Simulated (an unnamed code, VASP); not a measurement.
Two plane-wave programs on HBr

```xyz
4
Lattice="3.2020 -2.6440 0.0000 3.2020 2.6440 0.0000 0.0000 0.0000 5.3362" Properties=species:S:1:pos:R:3 pbc="T T T"
H     3.2020   -2.3722    3.6688
H     3.2020    2.3722    1.0007
Br    3.2020   -1.3357    2.6226
Br    3.2020    1.3357    5.2907
```

Alike in both runs: functional PBE; dispersion D3(BJ); k mesh 6 × 6 × 4; occupations gaussian, width 0.02 eV; no spin polarisation.

The unnamed code relaxed the structure, and its values are those at the end. VASP's run is a single point on that final structure, the one shown.

|  | VASP | unnamed code |
| --- | --- | --- |
| version | VASP 6.6.1 | unnamed code |
| potentials or method | VASP PAW PBE potentials, release 64 (H, Br) | scalar-relativistic, plane waves, PAW |
| plane-wave cutoff (eV) | 520 | 420 |
| valence electrons in the cell | 16 | 16 |

The unnamed code gave:

| Property | Result |
| --- | --- |
| gap on the k mesh at the Fermi level (eV) | 4.72 |
| least direct gap on the mesh (eV) | 4.72 |
| pressure (GPa) | 0.0 |
| rms of the force components (eV/Å) | 0.001 |

Problem. What did VASP give for the same quantities?

Solution. gap on the k mesh at the Fermi level (eV): 4.72; least direct gap on the mesh (eV): 4.72; pressure (GPa): 0.0; rms of the force components (eV/Å): 0.004.

With one functional, cell and mesh, what is left measures potentials, basis and numerics.

A k mesh can miss the band edges. PBE gaps usually lie below the measured ones, often by a third to a half.

How long it took:

- unnamed code: 9.3 s of wall time on 1 thread of an AMD EPYC 9R45 (Zen 5), started by `dft run input.yaml --threads 1 --pin off --max-ram 2048MiB --backend cpu --events-out ev --progress --plain --runs-dir out`.

Each run was timed once on a host shared with other jobs, which can slow it. The unnamed code's time covers its whole relaxation, of 6 steps. The unnamed code was a development build. These times show the scale of the cost.
